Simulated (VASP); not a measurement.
# TiH2 (I4/mmm) in VASP: notebook

One crystal, TiH2, is run at these levels: PBE; tasks: single point.

Program: VASP 6.6.1. These are calculated values, not measurements. Logs are shortened: lines on timing, memory, paths and dates and some standing lists are left out, and cuts for length are marked.

### 1 Starting point

It takes space group I4/mmm (No. 139, tetragonal). The conventional cell has a = 3.193 Å, b = 3.193 Å, c = 4.267 Å, α = 90.00°, β = 90.00°, γ = 90.00°. Ti (site symmetry 4/mmm) is surrounded by 8 H at 1.92 Å. H (site symmetry -4m2) has 4 Ti at 1.92 Å and 2 H at 2.13 Å as nearest neighbours.

### 2 Single point, PBE

Contents of INCAR:

```
PREC = Accurate
ENCUT = 400
EDIFF = 1E-6
ISMEAR = 0
SIGMA = 0.05
LREAL = False
LASPH = True
NELM = 100
ALGO = Normal
ISIF = 2
LWAVE = False
LCHARG = False
GGA = PE
ADDGRID = False
```

Contents of KPOINTS:

```
regular mesh
0
Gamma
  7 7 7
```

Contents of POSCAR:

```
TiH2
1.0
   -1.5965000000      1.5965000000      2.1335000000
    1.5965000000     -1.5965000000      2.1335000000
    1.5965000000      1.5965000000     -2.1335000000
Ti H
1 2
Direct
    0.0000000000      0.0000000000      0.0000000000
    0.2500000000      0.7500000000      0.5000000000
    0.7500000000      0.2500000000      0.5000000000
```

Potentials or basis: VASP PAW PBE potentials, release 64 (Ti_sv, H).

Run with:

```bash
> cat potpaw_PBE.64/Ti_sv/POTCAR potpaw_PBE.64/H/POTCAR > POTCAR
> mpirun -np 1 vasp_std > vasp.out
```

OUTCAR:

```text
PREC = Accurate
   ENCUT = 400
   EDIFF = 1E-6
   ISMEAR = 0
   LREAL = False
   LASPH = True
   NELM = 100
   ISIF = 2
   GGA = PE

 Found     40 irreducible k-points:

 Following reciprocal coordinates:
            Coordinates               Weight
  0.000000  0.000000  0.000000      1.000000
  0.142857  0.000000 -0.000000      8.000000
  0.285714  0.000000 -0.000000      8.000000
  0.428571  0.000000 -0.000000      8.000000
  0.142857  0.142857 -0.000000      8.000000
  0.285714  0.142857 -0.000000     16.000000
   k-points           NKPTS =     40   k-points in BZ     NKDIM =     40   number of bands    NBANDS=     11
   number of dos      NEDOS =    301   number of ions     NIONS =      3
   total plane-waves  NPLWV =   8000
   dimension x,y,z NGX =    20 NGY =   20 NGZ =   20
   dimension x,y,z NGXF=    40 NGYF=   40 NGZF=   40
   ions per type =               1   2
   NGX,Y,Z   is equivalent  to a cutoff of  10.70, 10.70, 10.70 a.u.
   NGXF,Y,Z  is equivalent  to a cutoff of  21.41, 21.41, 21.41 a.u.
 SYSTEM =  unknown system
   PREC   = accura    normal or accurate (medium, high low for compatibility)
   ISTART =      0    job   : 0-new  1-cont  2-samecut
   ICHARG =      2    charge: 1-file 2-atom 10-const
   ISPIN  =      1    spin polarized calculation?
   LNONCOLLINEAR =      F non collinear calculations
   LSORBIT =      F    spin-orbit coupling
   LASPH  =      T    aspherical Exc in radial PAW
   ENCUT  =  400.0 eV  29.40 Ry    5.42 a.u.   5.07  5.07  5.07*2*pi/ulx,y,z
   NELM   =    100;   NELMIN=  2; NELMDL= -5     # of ELM steps
   EDIFF  = 0.1E-05   stopping-criterion for ELM
   LREAL  =      F    real-space projection
   EDIFFG = 0.1E-04   stopping-criterion for IOM
   NSW    =      0    number of steps for IOM
   IBRION =     -1    ionic relax: 0-MD 1-quasi-New 2-CG
   NFREE  =      0    steps in history (QN), initial steepest desc. (CG)
   ISIF   =      2    stress and relaxation
   ISYM   =      2    0-nonsym 1-usesym 2-fastsym
   POTIM  = 0.5000    time-step for ionic-motion
   TEBEG  =    0.0;   TEEND  =   0.0 temperature during run
   PSTRESS=    0.0 pullay stress
   NELECT =      14.0000    total number of electrons
   NUPDOWN=      -1.0000    fix difference up-down
   EMIN   =  10.00;   EMAX   =-10.00  energy-range for DOS
   EFERMI =   0.00;   METHOD = LEGACY
   ISMEAR =     0;   SIGMA  =   0.05  broadening in eV -4-tet -1-fermi 0-gaus
   EFERMI_NEDOS =   21; number of points for ismear=-14 and -15
   IALGO  =     38    algorithm
   IMIX   =      4    mixing-type and parameters
     AMIX     =   0.40;   BMIX     =  1.00
     AMIX_MAG =   1.60;   BMIX_MAG =  1.00
  volume/ion in A,a.u.               =       7.25        48.93
  Fermi-wavevector in a.u.,A,eV,Ry     =   1.413472  2.671076 27.183139  1.997904
  Thomas-Fermi vector in A             =   2.535114
   LORBIT       =      0    0 simple, 1 ext, 2 COOP (PROOUT), +10 PAW based schemes
   GGA     = PE    functional components
   LHFCALC =     F    Hartree Fock is set to
   AEXX    =    0.0000 exact exchange contribution
   IVDW    =     0    specifies the selected vdW correction
   LEPSILON=     F    determine dielectric tensor
   LRPA    =     F    only Hartree local field effects (RPA)
 non-spin polarized calculation
 Gauss-broadening in eV      SIGMA  =   0.05
  energy-cutoff  :      400.00
  volume of cell :       21.75
 maximum number of plane-waves:       415
   NGX = 11   NGY = 11   NGZ = 11

 number of electron      14.0000014 magnetization

 Free energy of the ion-electron system (eV)
  ---------------------------------------------------
  ext. energy  EPLUGINS =         0.00000000
  ---------------------------------------------------
  free energy    TOTEN  =       -16.06185476 eV

  energy without entropy =      -16.05979835  energy(sigma->0) =      -16.06082655

 E-fermi :   7.7471     XC(G=0): -11.5331

 val. band max:        7.7424235653   @ k =  -0.1429   0.1429   0.0000
 cond. band min:       7.7548413428   @ k =   0.1429   0.0000  -0.0000
 fundamental gap:      0.0124177775
 Fermi energy:         7.7471097588

 k-point     1 :       0.0000    0.0000    0.0000
  band No.  band energies     occupation
      1     -49.5290      2.00000
      2     -25.6172      2.00000
      3     -25.6172      2.00000
      4     -25.6061      2.00000
      5      -2.7644      2.00000
      6       7.3826      2.00000
      7       7.3826      2.00000
      8       7.6723      1.96574
      9       8.2466      0.00000
     10       8.9916      0.00000
     11       9.3936      0.00000

 k-point     2 :       0.1429    0.0000   -0.0000
  band No.  band energies     occupation
      1     -49.5181      2.00000
      2     -25.6885      2.00000
      3     -25.6290      2.00000
      4     -25.6165      2.00000
      5      -2.2764      2.00000
      6       5.3904      2.00000
      7       7.5463      2.00000
      8       7.7548      0.82690
      9       8.9381      0.00000
     10       9.2710      0.00000
     11      10.6408      0.00000

 k-point     3 :       0.2857    0.0000   -0.0000
  band No.  band energies     occupation
      1     -49.4944      2.00000
      2     -25.8539      2.00000
      3     -25.6554      2.00000
      4     -25.6317      2.00000
      5      -1.0269      2.00000
      6       3.6322      2.00000
      7       7.5905      1.99999
      8       7.9480      0.00000
      9       9.2787      0.00000
     10       9.3434      0.00000
     11      12.6319      0.00000

 k-point     4 :       0.4286    0.0000   -0.0000
  band No.  band energies     occupation
      1     -49.4752      2.00000
      2     -25.9835      2.00000
      3     -25.6765      2.00000
      4     -25.6436      2.00000
      5       0.2387      2.00000
      6       2.6836      2.00000
      7       7.3988      2.00000
      8       7.8292      0.02017
      9       9.8105      0.00000
     10       9.9588      0.00000
     11      12.6383      0.00000

 k-point     5 :       0.1429    0.1429   -0.0000
  band No.  band energies     occupation
      1     -49.5026      2.00000
      2     -25.7751      2.00000
      3     -25.6690      2.00000
      4     -25.6236      2.00000
      5      -1.4962      2.00000
      6       4.1125      2.00000
      7       7.6026      1.99996
      8       8.0217      0.00000
      9       8.7880      0.00000
     10       9.4301      0.00000
     11      12.2092      0.00000

 k-point     6 :       0.2857    0.1429   -0.0000
  band No.  band energies     occupation
      1     -49.4809      2.00000
      2     -25.9020      2.00000
      3     -25.7135      2.00000
      4     -25.6424      2.00000
      5      -0.1414      2.00000
      6       2.9173      2.00000
      7       7.2498      2.00000
      8       8.1672      0.00000
      9       9.0491      0.00000
     10      10.0959      0.00000
     11      13.0320      0.00000

 [... further k-points ...]

------------------------ aborting loop because EDIFF is reached ----------------------------------------

  FORCE on cell =-STRESS in cart. coord.  units (eV):
  Direction    XX          YY          ZZ          XY          YZ          ZX
  --------------------------------------------------------------------------------------
  -------------------------------------------------------------------------------------
  Total       -0.2309297     -0.2309297     -0.4092584      0.0000000      0.0000000      0.0000000
  in kB      -17.0098238    -17.0098238    -30.1451706      0.0000000      0.0000000      0.0000000
  external PRESSURE =     -21.3882727 kB  Pullay stress =       0.0000000 kB

 VOLUME and BASIS-vectors are now :
 -----------------------------------------------------------------------------
  energy-cutoff  :      400.00
  volume of cell :       21.75
      direct lattice vectors                 reciprocal lattice vectors
    -1.596500000  1.596500000  2.133500000     0.000000000  0.313185092  0.234356691
     1.596500000 -1.596500000  2.133500000     0.313185092  0.000000000  0.234356691
     1.596500000  1.596500000 -2.133500000     0.313185092  0.313185092  0.000000000

 POSITION                                       TOTAL-FORCE (eV/Angst)
 -----------------------------------------------------------------------------------
      0.00000      0.00000      0.00000         0.000000      0.000000     -0.000000
      1.59650     -0.00000      1.06675        -0.000000     -0.000000      0.000000
     -0.00000      1.59650      1.06675         0.000000     -0.000000     -0.000000
 -----------------------------------------------------------------------------------
    total drift:                               -0.000000     -0.000000      0.000000

  FREE ENERGIE OF THE ION-ELECTRON SYSTEM (eV)
  ---------------------------------------------------
  free  energy   TOTEN  =       -16.0618547554 eV

  energy  without entropy=      -16.0597983455  energy(sigma->0) =      -16.06082655
```

Wall time 6.4 s (1 thread of Intel Xeon Platinum 8259CL at 2.50GHz (Skylake/Cascade Lake), shared host); peak memory 0.13 GiB.

These settings aren't checked as converged: the numbers below hold their error.

What came out:

```yaml
Free_energy: -16.0619 eV
Pressure: -2.1 GPa
Band_gap_on_the_k_mesh: none (metal or under the smearing width)
```

Caveat: the k mesh is coarse (spacing up to 0.40 Å⁻¹), so the values aren't converged.

### 3 Single point, PBE

INCAR is that of step 2.

KPOINTS is that of step 2.

Contents of POSCAR:

```
TiH2
1.0
   -1.5965000000      1.5965000000      2.1335000000
    1.5965000000     -1.5965000000      2.1335000000
    1.5965000000      1.5965000000     -2.1335000000
Ti H
1 2
Direct
   -0.0329690000     -0.0137000000      0.0022820000
    0.2287160000      0.7061570000      0.4564210000
    0.7550010000      0.2763270000      0.5215660000
```

Potentials or basis: VASP PAW PBE potentials, release 64 (Ti_sv, H).

Run with:

```bash
> cat potpaw_PBE.64/Ti_sv/POTCAR potpaw_PBE.64/H/POTCAR > POTCAR
> mpirun -np 1 vasp_std > vasp.out
```

Run time: 19 s. Hardware: 1 thread of Intel Xeon Platinum 8259CL at 2.50GHz (Skylake/Cascade Lake), shared host; peak memory 0.14 GiB.

These settings aren't checked as converged: the numbers below hold their error.

What came out:

```yaml
Free_energy: -15.9666 eV
Pressure: -1.0 GPa
Largest_force: 0.744 eV/Å
Band_gap_on_the_k_mesh: none (metal or under the smearing width)
```

Caveat: the k mesh is coarse (spacing up to 0.40 Å⁻¹), so the values aren't converged.
